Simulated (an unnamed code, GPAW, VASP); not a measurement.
**One calculation of SnAs, 3 ways**

```
Sn As
1.0
     0.00000    2.84050    2.84050
     2.84050    0.00000    2.84050
     2.84050    2.84050    0.00000
Sn As
1 1
Direct
  0.00000 0.00000 0.00000
  0.50000 0.50000 0.50000
```

Alike in all runs: task single point; functional LDA; k mesh 8 × 8 × 8; occupations gaussian, width 0.02 eV; no spin polarisation; no spin-orbit coupling. LDA stands for any of its common fits. Pressure is positive in compression and, in plane waves, holds the error of the finite cutoff.

```csv
program and potentials,plane-wave cutoff (eV),notes,band gap (eV),pressure (GPa)
"unnamed code, all-electron LAPW, scalar-relativistic",-,-,?,?
"VASP, LDA PAW files As, Sn, 500 eV",500,4.5 valence electrons an atom on average,no gap,-0.15
"GPAW, the program's PAW data sets (release 1.2.1) made for this functional",600,9.5 valence electrons an atom on average,no gap,-0.47
```

Question: Estimate from the other rows what the run with the unnamed code, all-electron LAPW, scalar-relativistic gave.

Answer: No band gap; pressure -0.26 GPa. The other rows, which needn't bracket it: pressure -0.47 to -0.15.

Cost of the runs:

|  | unnamed code | VASP | GPAW |
| --- | --- | --- | --- |
| wall time | 8.7 s | - | - |
| run on | 1 thread | - | - |
| processor | Arm Neoverse V1 | - | - |
| launch command | `dft run input.yaml --threads 1 --pin off --max-ram 3072MiB --backend cpu --events-out ev --progress --plain --runs-dir out` | `mpirun -np 1 vasp_std > vasp.out` | `OMP_NUM_THREADS=1 python run.py` |

Time is that of a single run on a shared host, so it is rough. A run may also have computed things that aren't shown. The unnamed code was a development build.
